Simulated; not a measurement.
A 2-atom cell of MgTe (Fm-3m) from a materials database, relaxed with r2SCAN, was run under altered settings. All numbers are computed, without spin polarisation but where a row says otherwise.

```
CELL_PARAMETERS angstrom
0.00000 2.97541 2.97541
2.97541 0.00000 2.97541
2.97541 2.97541 0.00000
ATOMIC_POSITIONS crystal
Mg 0.00000 0.00000 0.00000
Te 0.50000 0.50000 0.50000
```

The base run's other keys:
```yaml
kpoints:
  mp_grid: { grid: [4, 4, 4] }
hamiltonian:
  xc: hse06
scf:
  occupations: { method: fixed }
  n_extra_bands: 4
```

It takes 11 iterations with 965 plane waves at 420 eV and 8 k points, and leaves a mean stress of -0.10 GPa. The gap over this mesh is 1.072 eV. It ran on 4 threads of Arm Neoverse N1, on a shared host.

Outcomes, with energy and stress as changes against the base:

| setting | outcome | ΔF (meV/atom) | Δ mean stress (GPa) | gap on the mesh (eV) | iterations | wall time |
| --- | --- | --- | --- | --- | --- | --- |
| PBE hybrid, exx coeff 1.0, omega 0.2078 1/Å | converged | – | -2.8 | 3.358 | 18 | 11 s |
| hamiltonian.xc: hiss | refused | – | – | – | – | 2.3 s |
| PBE hybrid, exx coeff 0.3, omega 0.1 1/Å | converged | – | -0.4 | 1.566 | 12 | 8.7 s |
| basis.ecutrho_ratio: 8 | converged | 0.0 | 0.0 | 1.072 | 11 | 9.3 s |

A dash marks a value that wasn't obtained or can't be compared. Stress is positive in compression. The base took 8.7 s.

- PBE hybrid, exx coeff 1.0, omega 0.2078 1/Å. That is 100 % exact exchange, screened with ω = 0.2078 1/Å, against HSE06's 25 % screened at 0.208 1/Å. The mean stress moves by -2.8 GPa and the gap on the mesh by +2.286 eV (to 3.358). Totals of different functionals aren't comparable.
- hamiltonian.xc: hiss. It is rejected at once. Error: inconsistent input (scf.exx.singularity, hamiltonian.xc): left to auto with a screened hybrid — auto would keep the own limit of the kernel of several ranges that all end (none), and with it the interaction's periodic images, which move energies and levels by what the mesh and the cell leave; type `singularity […]
- PBE hybrid, exx coeff 0.3, omega 0.1 1/Å. That is 30 % exact exchange, screened with ω = 0.1 1/Å, against HSE06's 25 % screened at 0.208 1/Å. The mean stress moves by -0.4 GPa and the gap on the mesh by +0.494 eV (to 1.566). Totals of different functionals aren't comparable. The program warns that on this mesh the truncation of the exchange isn't bounded, so part of the change can be an error of the mesh.

Within 1 meV an atom, 0.1 GPa and 0.005 eV of the base stay: basis.ecutrho_ratio: 8.

No spin-orbit coupling is included; it can move band edges with weight on the heavy atoms by tenths of an eV.

The program warns that its thresholds are loose for a hybrid's stress.

The meshes of the hybrids are coarse, so their gaps aren't converged to the digits shown.
